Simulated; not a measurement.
Crystal: Zn.

```
Zn
1.0
    -1.56904    1.56904    1.56904
     1.56904   -1.56904    1.56904
     1.56904    1.56904   -1.56904
Zn
1
Direct
  0.00000 0.00000 0.00000
```

This isn't the form of Zn at room conditions, which is hcp.

```yaml
Program: an electronic-structure code
Task: relaxation of cell and atoms
Functional: RPBE
Dispersion: D3(BJ)
Potentials_or_basis: built-in PAW
Cutoff: "420 eV (not typed: the program's choice for these potentials)"
k_mesh: 12 × 12 × 12
Occupations: fermi-dirac, width 0.05 eV
Spin: no spin polarisation
```

At the start: volume 15.45 Å³/atom.

**Question.** How do energy, volume and symmetry change on relaxing?

**Answer.** It ends after 6 steps and the volume is 12.03 Å³/atom (-22.2 %); space group Im-3m (No. 229, to 0.05 Å).

Step by step:
```
step  energy change (eV)  largest force (eV/Å)  volume (Å³)
   1              0.0000                0.0000        15.45
   2             -0.2398                0.0000        13.30
   3             -0.2748                0.0000        11.36
   4             -0.2949                0.0000        12.06
   5             -0.2950                0.0000        12.03
   6             -0.2916                0.0000        12.03
```

Final structure:
```yaml
crystal:
  lattice:
    - [-1.44334, 1.44334, 1.44334]
    - [1.44334, -1.44334, 1.44334]
    - [1.44334, 1.44334, -1.44334]
  atoms:
    - { symbol: Zn, position: [0.00000, 0.00000, 0.00000] }
```

Caveat: the volume moved by over 15 %; the plane-wave basis is chosen anew once the cell has moved, so the energies of steps on either side of that aren't comparable; pairwise dispersion overbinds metals, which lowers pressure and volume; the PAW data sets come from PBE, with cores solved anew for the run's functional, which leaves a small shift of forces and pressure.

The RPBE+D3(BJ) cell relaxation behind this took 2.9 s of wall time on 2 threads of Arm Neoverse V2, with a peak memory of 0.27 GiB. Command: `dft run input.yaml --threads 2 --pin off --max-ram 5632MiB --backend cpu --events-out ev --progress --plain --runs-dir out`. The host was shared, and the program was a development build.
